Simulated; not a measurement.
# Defect calculation, host SnS2

These are results of DFT PBE, scalar-relativistic, plane waves, PAW, not measurements. Settings: 420 eV cutoff, 2×2×2 k-mesh, shifted by half a step, Gaussian smearing of 0.01 eV, no spin polarisation.

Host crystal, relaxed:

```
Sn S
1.0
     3.70312    0.00000    0.00000
    -1.85156    3.20700    0.00000
     0.00000    0.00000    6.82768
Sn S
1 2
Cartesian
  0.0000 0.0000 0.0000
  0.0000 2.1380 1.4779
  1.8516 1.0690 5.3498
```

Supercell of 48 atoms, rows in host cell vectors: 3 2 1; -1 2 -1; -3 -2 1. Atoms relax at the host's cell, keeping the symmetry that the supercell leaves at the site. The cell is small, so energies carry finite-size errors of tenths of an eV. The host's Kohn–Sham gap is 1.53 eV. Atoms are taken from and returned to the elements' standard states. Charged cells are corrected for image charges with the computed static dielectric tensor (mean 12.3) and aligned with the host's potential at far atoms (alignment terms reach 0.12 eV; the program doubts the alignment in some charges, where it is up to 0.12 eV). No band-filling term is added, and the Fermi level counts from the host's valence band top.

The defect is a foreign atom on a Sn site at (0.000, 0.000, 0.000) of the host cell.

| charge | E_f at the valence band top (eV) | over the neutral state (eV) | moment (μB) | largest move (Å) | atoms near the site |
| --- | --- | --- | --- | --- | --- |
| 0 | -0.03 | 0.00 | 0.00 | 0.21 | 6 S at 2.79 Å |
| -2 | 0.82 | 0.86 | 0.00 | 0.20 | 6 S at 2.79 Å |

Among the charges computed the stable one is 0 at the valence band top, changing to -2 at 0.43 eV. In charge 0 the cell has partly filled bands: a level of the defect may be part filled, the carrier may sit in the host's bands, or levels may cross between the k points, so transitions that involve it are doubtful.

Q: Which element is it? Judge by the nearest distance in charge 0 and covalent radii.
A. Se
B. Sb
C. Ca
D. Cs
E. Bi

A: C. The nearest neighbour is S at 2.79 Å, and the summed covalent radii with S are 2.53 Å for Bi, 2.81 Å for Ca, 3.49 Å for Cs, 2.44 Å for Sb, 2.25 Å for Se, so Ca fits best. Bonds can miss such sums by a tenth of an ångström or more.

Timing: 6 of the runs behind this needed 4 s to 6.9 min of wall time each (median 39 s), on 1 to 10 threads of Arm Neoverse V1 or Intel Xeon Platinum 8259CL (Skylake/Cascade Lake), where recorded. Among them: PBE single point, 53 s on 4 threads; PBE relaxation (2 runs), 5.3 to 6.9 min each on 4 threads. Launch command of the longest: `dft run input.yaml --threads 4 --pin off --max-ram 6144MiB --backend cpu --events-out ev --progress --plain --runs-dir out`. This isn't a like-for-like benchmark. Some machines were shared, so the times are rough. The program was a development build.
